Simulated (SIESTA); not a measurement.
# CrSBr under changes of volume

One of the cells (23.554 Å³/atom); the others are scaled copies at fixed shape and fractional positions:

```
CELL_PARAMETERS angstrom
3.54046 0.00000 0.00000
0.00000 4.75547 0.00000
0.00000 0.00000 8.39404
ATOMIC_POSITIONS crystal
Br 0.50000 0.50000 0.33404
Br 0.00000 0.00000 0.66596
Cr 0.00000 0.50000 0.12126
Cr 0.50000 0.00000 0.87874
S 0.00000 0.00000 0.07050
S 0.50000 0.50000 0.92950
```

The cell is a database's computed one.

```yaml
Program: SIESTA 5.4.2
Functional: LDA
Potentials_or_basis: PseudoDojo 0.4 standard (LDA files)
Basis: DZP (energy shift 0.003 Ry; two zetas on semicore shells)
Grid_cutoff: 800 Ry
Energy_shift: 0.003 Ry
k_mesh: 6 × 4 × 2
Occupations: fermi-dirac, width 0.05 eV
Spin: collinear spin, ferromagnetic start
Starting_moments: "[0.0, 0.0, 3.0, 3.0, 0.0, 0.0] μB"
```

```tsv
volume (Å³/atom)	energy over the lowest point (meV/atom)	pressure (GPa)	largest force (eV/Å)
22.141	0.00	-0.9	0.215
22.612	5.12	-2.5	0.149
23.083	14.54	-3.9	0.279
23.554	27.79	-5.1	0.397
24.026	?	?	?
24.497	64.00	-7.1	0.620
24.968	86.22	-7.9	0.746
```

Q: What does the run at 24.026 Å³/atom give?

A: Energy over the lowest point 44.39 meV/atom; pressure -6.2 GPa; largest force 0.507 eV/Å.

Worked out: A Birch-Murnaghan fit of order 3 (a polynomial in V^(-2/3)) to the other rows has its minimum at 21.88 Å³/atom, just outside them, with B0 = V·E''(V) = 82 GPa and B' = 4.7 at fixed shape and positions, which overstates the stiffness. It gives 44.42 meV/atom at 24.026 Å³/atom, against the run's 44.39, and -dE/dV = -6.2 GPa, against -6.2.

Energies are extrapolated to zero smearing.

Caveats: some runs use coarse meshes; the basis of atomic orbitals isn't converged, which shifts pressures, moduli and gaps; only a ferromagnetic start was run, and an antiferromagnetic order may lie lower in energy.

Time and hardware: 7 timed runs behind this (LDA single point; inputs of 6 atoms) took 92 s to 1.9 min of wall time each (median 1.8 min), on one thread of AMD EPYC 9R45 (Zen 5). Launch command of the longest: `siesta < CrSBr.fdf > CrSBr.out 2>&1`. The hosts were shared, so the times are rough.
